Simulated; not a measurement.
Mn3Si:

```
Mn Si
1.0
     0.00000    2.86100    2.86100
     2.86100    0.00000    2.86100
     2.86100    2.86100    0.00000
Mn Si
3 1
Direct
  0.75000 0.75000 0.75000
  0.25000 0.25000 0.25000
  0.50000 0.50000 0.50000
  0.00000 0.00000 0.00000
```

Base run:

* Program: an electronic-structure code
* Functional: PBE
* Potentials or basis: built-in PAW
* Cutoff: 420 eV (not typed: the program's choice for these potentials)
* k mesh: 7 × 7 × 7
* Occupations: fermi-dirac, width 0.05 eV
* Spin: collinear spin, ferromagnetic start
* Starting moments: [4.0, 4.0, 4.0, 0.0] μB
* Fixed moment: 12 μB

Its results: pressure 50.2 GPa; site moments Mn +3.53, +3.78; Si +0.10 μB.

Question: The run is repeated on the same cell with these changes: fixed moment from 12 μB to 15 μB; moments at the start from [4.0, 4.0, 4.0, 0.0] to [5.0, 5.0, 5.0, 0.0]. What comes out?

Answer: Pressure 95.5 GPa; site moments Mn +4.15, +4.28; Si +0.46 μB.

Caveats: the pressure on the cell as given is tens of GPa; the total moment is fixed, so each spin has its own Fermi level; the thresholds are loose for stress.

Of two timed runs behind this (PBE single point; inputs of 4 atoms), the shorter took 3.5 s of wall time and the longer 3.9 s, on 2 threads of Arm Neoverse V1. The hosts were shared with other jobs. The program was a development build.
